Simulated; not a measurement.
# How long does this run take?

```yaml
crystal:
  lattice:
    - [4.6233, 0.0, 0.0]
    - [0.0, 8.1807, 0.0]
    - [0.0, 0.0, 8.5416]
  atoms:
    - { symbol: H, position: [0.208, 0.272, 0.285] }
    - { symbol: H, position: [0.708, 0.228, 0.715] }
    - { symbol: H, position: [0.292, 0.728, 0.785] }
    - { symbol: H, position: [0.792, 0.772, 0.215] }
    - { symbol: H, position: [0.74, 0.542, 0.511] }
    - { symbol: H, position: [0.24, 0.958, 0.489] }
    - { symbol: H, position: [0.76, 0.458, 0.011] }
    - { symbol: H, position: [0.26, 0.042, 0.989] }
    - { symbol: Se, position: [0.175, 0.542, 0.382] }
    - { symbol: Se, position: [0.675, 0.958, 0.618] }
    - { symbol: Se, position: [0.325, 0.458, 0.882] }
    - { symbol: Se, position: [0.825, 0.042, 0.118] }
    - { symbol: O, position: [0.334, 0.354, 0.335] }
    - { symbol: O, position: [0.834, 0.146, 0.665] }
    - { symbol: O, position: [0.166, 0.646, 0.835] }
    - { symbol: O, position: [0.666, 0.854, 0.165] }
    - { symbol: O, position: [0.932, 0.479, 0.514] }
    - { symbol: O, position: [0.432, 0.021, 0.486] }
    - { symbol: O, position: [0.568, 0.521, 0.014] }
    - { symbol: O, position: [0.068, 0.979, 0.986] }
    - { symbol: O, position: [0.437, 0.648, 0.46] }
    - { symbol: O, position: [0.937, 0.852, 0.54] }
    - { symbol: O, position: [0.063, 0.352, 0.96] }
    - { symbol: O, position: [0.563, 0.148, 0.04] }
    - { symbol: O, position: [0.027, 0.62, 0.236] }
    - { symbol: O, position: [0.527, 0.88, 0.764] }
    - { symbol: O, position: [0.473, 0.38, 0.736] }
    - { symbol: O, position: [0.973, 0.12, 0.264] }
kpoints:
  mp_grid: { grid: [5, 3, 3] }
scf:
  occupations: { method: fermi_dirac, width: 0.02 }
hamiltonian:
  xc: pbe
  pseudopotentials: { kind: paw }
output:
  forces: true
  stress: true
  populations: true
  efg:
    quadrupole_moments_barn: { H: 0.00285783, O: -0.02558 }
    contact_densities: true
relax:
  f_tol: 0.02
  max_steps: 60
```

```sh
dft run input.yaml --threads 1 --pin off --max-ram 3072MiB --backend cpu --events-out ev --progress --plain --runs-dir out
```

It runs on 1 thread of Arm Neoverse V2 (aarch64; 8 cores open to the job, memory cap 3.0 GiB, no GPU), a shared host with a load of 0.4 a core.

Question: Estimate the wall time and the peak memory.

Answer: About 5.5 min of wall time (5.5 min of CPU time) and 0.78 GiB. The run holds 168 valence electrons in 112 bands, about 6337 plane waves a k-point and 12 irreducible k-points, and took 63 SCF iterations, over 9 ionic steps. Times on a shared host vary by tens of per cent.
